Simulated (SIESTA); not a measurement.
The system is Ti2O.

```
CELL_PARAMETERS angstrom
2.91940 0.00000 0.00000
-1.45970 2.52827 0.00000
0.00000 0.00000 4.71300
ATOMIC_POSITIONS crystal
Ti 0.33333 0.66667 0.72126
Ti 0.66667 0.33333 0.27874
O 0.00000 0.00000 0.00000
```

* Program: SIESTA 5.4.2
* Task: relaxation of cell and atoms
* Functional: WC
* Potentials or basis: PseudoDojo 0.4 standard (PBEsol files)
* Basis: DZP (energy shift 0.01 Ry)
* Grid cutoff: 1200 Ry
* Energy shift: 0.01 Ry
* k mesh: 8 × 8 × 4
* Occupations: fermi-dirac, width 0.05 eV
* Spin: no spin polarisation

At the start: pressure 2.9 GPa; volume 11.60 Å³/atom.

Task: Where does the relaxation end?

Result: Over 10 steps the energy falls by 30.7 meV/atom and the volume is 11.81 Å³/atom (+1.8 %); space group P-3m1 (No. 164, to 0.05 Å).

The path:
```csv
step,energy change (eV),largest force (eV/Å),pressure (GPa),volume (Å³)
1,0.0000,1.3153,2.93,34.79
2,-0.0582,0.7508,2.75,34.84
3,-0.0875,0.0182,2.71,34.96
4,-0.0846,0.1405,3.45,34.89
5,-0.0915,0.0644,-0.58,35.49
6,-0.0914,0.0328,-0.57,35.51
7,-0.0895,0.1658,-0.65,35.57
8,-0.0913,0.0789,-0.46,35.51
9,-0.0922,0.0347,0.05,35.40
10,-0.0921,0.0040,-0.02,35.42
```

Final structure:
```cif
data_structure
_symmetry_space_group_name_H-M 'P 1'
_symmetry_Int_Tables_number 1
_cell_length_a 2.9416
_cell_length_b 2.9416
_cell_length_c 4.7266
_cell_angle_alpha 90.000
_cell_angle_beta 90.000
_cell_angle_gamma 120.000
_cell_volume 35.42
loop_
_atom_site_label
_atom_site_type_symbol
_atom_site_fract_x
_atom_site_fract_y
_atom_site_fract_z
_atom_site_occupancy
Ti1 Ti 0.33333 0.66667 0.73581 1
Ti2 Ti 0.66667 0.33333 0.26419 1
O1 O 0.00000 0.00000 0.00000 1
```

Caveat: semicore shells carry a single zeta, which can move pressures by several GPa and volumes by a few percent; the potentials were made for another functional, which shifts forces and pressure; the basis of atomic orbitals isn't converged, which shifts pressures, moduli and gaps.

Timing: the WC cell relaxation behind this (3 atoms in its input) took 6.6 min of wall time on one thread of Arm Neoverse V2. Launch command: `siesta < Ti2O.fdf > Ti2O.out 2>&1`. The host was shared with other jobs.
